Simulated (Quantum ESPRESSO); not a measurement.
Runs of Quantum ESPRESSO 7.5 on CdS (Greenockite). Symmetry: P6_3mc, No. 186, hexagonal system. Conventional cell: a = 4.150 Å, b = 4.150 Å, c = 6.737 Å, α = 90.00°, β = 90.00°, γ = 120.00°. Around Cd (site symmetry 3m) lie 4 S at 2.53 to 2.54 Å. S (site symmetry 3m) has 4 Cd at 2.53 to 2.54 Å as nearest neighbours. 

```csv
share of exact exchange,gap on the mesh (eV)
0.1,1.85
0.35,3.65
0.15,2.21
0.05,1.48
0.5,(b)
0.25,(a)
```

Alike in all rows: task single point; level PBE0; potentials or basis SG15 PBE 1.2; no spin polarisation; cell as given; k mesh 2 × 2 × 1; cutoff (eV) 952; smearing fixed; the mesh is coarse, so values aren't converged.

Fill in the values left out.

(a) 2.93; (b) 4.76.

Caveats: all runs use coarse meshes; the mesh is coarse for exact exchange, which widens gaps.

A k mesh can miss the band edges, and the runs leave out spin-orbit coupling on Cd.

Runs at the PBE level aren't shown here.

Cost: 6 timed runs behind this (PBE0 single point; inputs of 4 atoms) took 29 to 45 s of wall time each (median 31 s), on 2 MPI ranks of Arm Neoverse V2. The hosts were shared with other jobs, which can slow a run.
